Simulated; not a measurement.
**How long does this run take?**

```yaml
crystal:
  lattice:
    - [4.625, 4.625, 0.0]
    - [-4.625, 4.625, 0.0]
    - [0.0, 0.0, 9.156]
  atoms:
    - { symbol: Pb, position: [0.0, 0.0, 0.0] }
    - { symbol: Mg, position: [0.0, 0.0, 0.3333333333] }
    - { symbol: Mg, position: [0.0, 0.0, 0.6666666667] }
    - { symbol: Mg, position: [0.5, 0.5, 0.0] }
    - { symbol: Mg, position: [0.5, 0.5, 0.3333333333] }
    - { symbol: Mg, position: [0.5, 0.5, 0.6666666667] }
    - { symbol: Mg, position: [0.5, 0.0, 0.1666666667] }
    - { symbol: Mg, position: [0.5, 0.0, 0.5] }
    - { symbol: Mg, position: [0.5, 0.0, 0.8333333333] }
    - { symbol: Mg, position: [0.0, 0.5, 0.1666666667] }
    - { symbol: Mg, position: [0.0, 0.5, 0.5] }
    - { symbol: Mg, position: [0.0, 0.5, 0.8333333333] }
    - { symbol: F, position: [0.303, 0.0, 0.0] }
    - { symbol: F, position: [0.303, 0.0, 0.3333333333] }
    - { symbol: F, position: [0.303, 0.0, 0.6666666667] }
    - { symbol: F, position: [0.803, 0.5, 0.0] }
    - { symbol: F, position: [0.803, 0.5, 0.3333333333] }
    - { symbol: F, position: [0.803, 0.5, 0.6666666667] }
    - { symbol: F, position: [0.5, 0.303, 0.1666666667] }
    - { symbol: F, position: [0.5, 0.303, 0.5] }
    - { symbol: F, position: [0.5, 0.303, 0.8333333333] }
    - { symbol: F, position: [0.0, 0.803, 0.1666666667] }
    - { symbol: F, position: [0.0, 0.803, 0.5] }
    - { symbol: F, position: [0.0, 0.803, 0.8333333333] }
    - { symbol: F, position: [0.697, 0.0, 0.0] }
    - { symbol: F, position: [0.697, 0.0, 0.3333333333] }
    - { symbol: F, position: [0.697, 0.0, 0.6666666667] }
    - { symbol: F, position: [0.197, 0.5, 0.0] }
    - { symbol: F, position: [0.197, 0.5, 0.3333333333] }
    - { symbol: F, position: [0.197, 0.5, 0.6666666667] }
    - { symbol: F, position: [0.5, 0.697, 0.1666666667] }
    - { symbol: F, position: [0.5, 0.697, 0.5] }
    - { symbol: F, position: [0.5, 0.697, 0.8333333333] }
    - { symbol: F, position: [0.0, 0.197, 0.1666666667] }
    - { symbol: F, position: [0.0, 0.197, 0.5] }
    - { symbol: F, position: [0.0, 0.197, 0.8333333333] }
kpoints:
  mp_grid: { grid: [3, 3, 2] }
scf:
  occupations: { method: fermi_dirac, width: 0.01 }
hamiltonian:
  xc: pbe
  pseudopotentials: { kind: paw }
output:
  forces: true
  stress: true
  populations: true
  efg: { quadrupole_moments_barn: { Mg: 0.1994 }, contact_densities: true }
  write_density: true
  write_potential: true
  elf: true
  volumetric_format: npy
relax:
  f_tol: 0.03
  max_steps: 40
```

```sh
dft run input.yaml --threads 1 --pin off --max-ram 3072MiB --backend cpu --events-out ev --progress --plain --runs-dir out
```

It runs on 1 thread of Arm Neoverse V2 (aarch64; 8 cores open to the job, memory cap 3.0 GiB, no GPU), a shared host with a load of 0.4 a core.

Q: How much time and memory should be set aside?

A: About 3.7 min of wall time (3.7 min of CPU time) and 0.98 GiB. The run holds 292 valence electrons in 182 bands, about 7667 plane waves a k-point and 8 irreducible k-points, and took 28 SCF iterations, over 5 ionic steps. Times on a shared host vary by tens of per cent.
